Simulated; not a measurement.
GaCuSe2: convergence with k mesh

GaCuSe2:

```
CELL_PARAMETERS angstrom
3.77442 0.00000 0.00000
0.00000 3.77442 0.00000
0.00000 0.00000 5.26589
ATOMIC_POSITIONS crystal
Se 0.50000 0.50000 0.00000
Se 0.00000 0.00000 0.50000
Ga 0.50000 0.50000 0.50000
Cu 0.00000 0.00000 0.00000
```

Measurements of this composition are mostly on another form, of space group No. 122.

```yaml
Program: an electronic-structure code
Task: convergence study
Functional: r2SCAN
Potentials_or_basis: built-in PAW
Cutoff: "500 eV (not typed: the program's choice for these potentials)"
k_mesh: 2 × 2 × 2
Occupations: cold, width 0.1 eV
Spin: spin-orbit coupling, no magnetisation
```

These are the settings of the first run; the series varies k mesh, with any setting tied to it.

Hardware: 2 threads of Arm Neoverse V2 (shared host).

```tsv
k mesh	energy less the tightest run, at zero smearing (meV/atom)	pressure (GPa)	SCF cycles	CPU time (s)	peak memory (GiB)
2 × 2 × 2	198.96	1.72	13	22	0.83
3 × 3 × 2	23.71	-1.54	11	21	0.82
4 × 4 × 3	50.89	-1.39	11	34	0.88
5 × 5 × 4	-4.65	-1.96	10	47	0.91
6 × 6 × 5	-4.30	-2.11	12	84	0.99
8 × 8 × 6	4.87	-1.92	12	150	1.2
10 × 10 × 7	-1.35	-2.10	12	220	1.4
12 × 12 × 8	0.00	-2.03	12	360	1.8
```

Against the tightest run, the pressure stays within 0.1 GPa from 10 × 10 × 7 on. Not settled before the last step: the energy (to 1 meV/atom). Meshes of other sizes hit other points, so gaps and Fermi surfaces needn't settle smoothly. The tightest run that finished is the yardstick and may itself not be fully converged.

Caveat, for the tightest run too: the run has no spin polarisation; the PAW data sets come from PBE, with cores solved anew for the run's functional, which leaves a small shift of forces and pressure.
